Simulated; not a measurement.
Input of a run:

Contents of input.yaml:

```yaml
crystal:
  lattice:
    - [1.644982798, 0.9497312612, 5.3726182906]
    - [-1.644982798, 0.9497312612, 5.3726182906]
    - [0.0, -1.8994625224, 5.3726182906]
  atoms:
    - { symbol: Zr, position: [0.25093274, 0.25093274, 0.25093274] }
    - { symbol: Zr, position: [0.74906726, 0.74906726, 0.74906726] }
    - { symbol: "N", position: [0.5, 0.5, 0.5] }
    - { symbol: C, position: [0.0, 0.0, 0.0] }
hamiltonian:
  xc: pbesol
  pseudopotentials: { kind: paw }
kpoints:
  mp_grid: { grid: [8, 8, 8] }
scf:
  occupations: { method: fermi_dirac, width: 0.05 }
phonons:
  method: dfpt
```

Potentials or basis: built-in PAW.

The run is started by

```console
$ dft run input.yaml --threads 2 --pin off --max-ram 5632MiB --backend cpu --events-out ev --progress --plain --runs-dir out
```

Question: What does it give for the highest phonon frequency at Γ?

Answer: 615 cm⁻¹.

Question: Predict the band gap on the k mesh.

Answer: None (metal or under the smearing width).

Phonon frequencies in cm⁻¹ (negative: imaginary):
```
              q point                                frequencies
(0.000, 0.000, 0.000)  0 0 0 163 163 298 423 423 464 546 546 615
```

A run of the PBEsol phonon calculation behind this took 84 s of wall time on 2 threads of Intel Xeon Platinum 8259CL (Skylake/Cascade Lake), with a peak memory of 1 GiB. The host was shared, so the time is rough. The program was a development build.
